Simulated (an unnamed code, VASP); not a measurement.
## Bi in VASP and in the unnamed code

The input POSCAR:

```
Bi
1.0
    3.0261820824      0.0000000000      0.0000000000
    0.0000000000      3.0261820824      0.0000000000
    0.0000000000      0.0000000000      3.0261820824
Bi
1
Direct
    0.0000000000      0.0000000000      0.0000000000
```

The input INCAR.step1:

```
  ALGO = Normal
  EDIFF = 1E-4
  ENCUT = 600
  GGA = PE
  ISMEAR = 0
  LASPH = True
  LCHARG = False
  LREAL = False
  LWAVE = True
  NELM = 100
  PREC = Accurate
  SIGMA = 0.1
```

The input INCAR.step2:

```
  ALGO = Normal
  EDIFF = 1E-7
  EDIFFG = -0.05
  ENCUT = 600
  IBRION = 2
  ISIF = 3
  ISMEAR = 0
  ISTART = 1
  LASPH = True
  LCHARG = False
  LMIXTAU = True
  LREAL = False
  LWAVE = False
  METAGGA = R2SCAN
  NELM = 100
  NSW = 80
  PREC = Accurate
  SIGMA = 0.1
```

File KPOINTS:

```
k-points
0
Gamma
  6 6 6
```

Input for the unnamed code:

```yaml
crystal:
  lattice:
    - [3.0261820824, 0.0, 0.0]
    - [0.0, 3.0261820824, 0.0]
    - [0.0, 0.0, 3.0261820824]
  atoms:
    - { symbol: Bi, position: [0.0, 0.0, 0.0] }
basis:
  ecutwfc: 500
kpoints:
  mp_grid: { grid: [6, 6, 6] }
hamiltonian:
  xc: r2scan
scf:
  occupations: { method: gaussian, width: 0.1 }
output:
  forces: true
  stress: true
  eigenvalues: true
relax:
  adjacent_minimum: "off"
  f_tol: 0.05
  max_steps: 60
  cell: { stress_tol: 0.5 }
```

Alike in both runs: task relaxation of cell and atoms; functional r2SCAN; k mesh 6 × 6 × 6; occupations gaussian, width 0.1 eV; no spin polarisation.

```csv
,VASP,unnamed code
version,VASP 6.6.1,unnamed code
potentials or method,"VASP PAW PBE potentials, release 64 (Bi_d)","scalar-relativistic, plane waves, PAW"
plane-wave cutoff (eV),600,500
valence electrons in the cell,15,15
```

The unnamed code gave:

```
gap on the k mesh at the Fermi level, each at its own relaxed structure (eV) : none
relaxed volume (Å³/atom)                                                     : 34.47
relaxed cell length with the largest relative difference (Å)                 : 3.255
energy change over the relaxation (meV/atom)                                 : -343
```

Problem. Estimate VASP's values.

Solution. gap on the k mesh at the Fermi level, each at its own relaxed structure (eV): none; relaxed volume (Å³/atom): 34.66; relaxed cell length with the largest relative difference (Å): 3.260; energy change over the relaxation (meV/atom): -342.

A gap of «none» marks a metal or a gap that the smearing closes.

Caveats: the volume moved by over 15 % (VASP); the PAW data sets were made with another functional, which shifts forces and pressure a little (VASP); spin-orbit coupling is left out, which moves the levels of the heavy elements. Zero-point motion and thermal expansion aren't in these numbers.
